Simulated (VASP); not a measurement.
Wanted: the native input for a VASP 6.6.1 run.

```
Task                   : single point
Functional             : PBE
Potentials or basis    : VASP PAW PBE potentials, release 64 (Ce, H)
Cutoff                 : 520 eV
k mesh                 : 8 × 8 × 8
Occupations            : fermi-dirac, width 0.05 eV
Spin                   : collinear spin, ferromagnetic start
Starting moments       : [1.0, 0.0, 0.0] μB
Further INCAR settings : ALGO = Normal; EDIFF = 1e-07; NBANDS = 18
```

The structure of CeH2 lies in POSCAR:

```
CeH2
1.0
    0.0000000000      2.7950000000      2.7950000000
    2.7950000000      0.0000000000      2.7950000000
    2.7950000000      2.7950000000      0.0000000000
Ce H
1 2
Direct
    0.0061670000      0.0052730000     -0.0051010000
    0.7529490000      0.7546470000      0.7464300000
    0.2508650000      0.2545610000      0.2647170000
```

The cell isn't the ideal one: atoms moved at random, drawn with an rms of 0.05 Å.

One way to write it, as run:

INCAR

```
  PREC = Accurate
  ENCUT = 520
  EDIFF = 1E-7
  ISMEAR = -1
  SIGMA = 0.05
  LREAL = F
  LASPH = T
  NELM = 150
  ALGO = Normal
  ISIF = 2
  LWAVE = F
  LCHARG = F
  ISPIN = 2
  MAGMOM = 1 0 0
  LORBIT = 11
  LMAXMIX = 6
  GGA = PE
  NBANDS = 18
```

KPOINTS

```
regular mesh
0
Gamma
  8 8 8
```

Potentials or basis: VASP PAW PBE potentials, release 64 (Ce, H).

Run with:

```sh
$ cat potpaw_PBE.64/Ce/POTCAR potpaw_PBE.64/H/POTCAR > POTCAR
$ mpirun -np 1 vasp_std > vasp.out
```

It gave:

```yaml
Pressure: -3.6 GPa
Largest_force: 0.197 eV/Å
Band_gap_on_the_k_mesh: none (metal or under the smearing width)
Net_moment: 0.97 μB per cell
Site_moments: Ce +0.85; H -0.01 μB
Valence_electrons_inside_the_program's_atomic_spheres: Ce 9.53; H 0.54, 0.55
```

Caveat: the magnetic or orbital state may not be the lowest; spin-orbit coupling is left out, which moves the levels of the heavy elements; without U or exact exchange the f levels are misplaced, which can close gaps and shift moments and volumes.

Wall time 23 min on 1 thread of AMD EPYC 7R43 64-Core Processor (Zen 3), on a shared host, peak memory 0.44 GiB.
